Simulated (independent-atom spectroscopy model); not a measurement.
Simulated ion backscattering from a thin film (Rutherford cross sections with L'Ecuyer screening, mean atomic weights, no energy loss or resonances); ideal resolution, and atoms about as light as the ion give no peak. Conditions: 1.5 MeV ⁴He ions, scattering angle 170°.

**Question.** Which composition gives this spectrum?

```tsv
energy (keV)	relative intensity
544	0.36
1351	100.0
1390	86.2
```

In this model the signal per atom, relative to the largest, is 0.00838 for the peak at 544, 0.580 for the peak at 1351, 1.00 for the peak at 1390.

A. Eu₄Bi₂O
B. Eu₂Bi₃O
C. Eu₂BiO
D. Eu₂Bi₄O₃

**Answer.** A. Assignments: 544 O, 1351 Eu, 1390 Bi. Intensity over signal per atom gives O 0.36/0.00838 ≈ 43, Eu 100.0/0.580 ≈ 170, Bi 86.2/1.00 ≈ 86, in the ratio 1 : 4 : 2.
